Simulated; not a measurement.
Calculated field gradients at the nuclei for GeS2 at a changed volume

The cell is an entry of the Crystallography Open Database (COD), relaxed with PBE at fixed cell and then changed (volume scaled by 1.06, ions relaxed).

Space group Fdd2 (No. 43); a = 11.8887, b = 22.7782, c = 6.9945 Å.

```
site  Wyckoff  site symmetry       x       y       z
 Ge1       8a            ..2  0.0000  0.0000  0.9969
 Ge3      16b              1  0.6268  0.8626  0.5109
  S7      16b              1  0.5494  0.4259  0.8007
 S11      16b              1  0.6587  0.5216  0.1574
 S15      16b              1  0.5607  0.3714  0.3106
```

One atom of each set is listed; the run and its k-mesh use a cell of 18 atoms with edges of 11.91, 6.90, 12.85 Å.

Method: Kohn–Sham DFT, PBE, plane waves and PAW, scalar-relativistic, 420 eV cutoff, Γ-centred 6×6×6 k-points, Fermi–Dirac smearing 0.02 eV.

Conventions: |V_zz| ≥ |V_yy| ≥ |V_xx|, η = (V_xx − V_yy)/V_zz, C_Q = eQV_zz/h.

⁷³Ge: I = 9/2, Q = -196.0 mb; ³³S: I = 3/2, Q = -69.40 mb. Q values from Pyykkö, Mol. Phys. 116, 1328 (2018).

| site | atoms | first shell | V_zz (10²¹ V/m²) | η | C_Q (MHz) |
| --- | --- | --- | --- | --- | --- |
| Ge1 | 2 | 4 S at 2.25 Å | -2.44 | 0.15 | 11.5 |
| Ge3 | 4 | 4 S at 2.24–2.26 Å | -1.19 | 0.59 | 5.65 |
| S7 | 4 | 2 Ge at 2.25–2.26 Å, angle 101° | -19.32 | 0.45 | 32.4 |
| S11 | 4 | 2 Ge at 2.24–2.25 Å, angle 102° | -20.2 | 0.46 | 33.9 |
| S15 | 4 | 2 Ge at 2.24–2.25 Å, angle 102° | -19.70 | 0.42 | 33.1 |

At S7, S11 and S15 V_zz stands upright on the plane of its two bonds (within 4°) in each case.

The database positions were far from equilibrium, so the relaxed structure may not be the compound's real one.

Run time: the run behind this (18 atoms in its input) took 3 min on 4 threads of Intel Xeon Platinum 8488C (Sapphire Rapids), with a peak memory of 2.7 GiB. Command: `dft run input.yaml --threads 4 --pin off --max-ram 8192MiB --backend cpu --events-out ev --progress --plain --runs-dir out`. The host was shared, so the time is rough. The program was a development build.
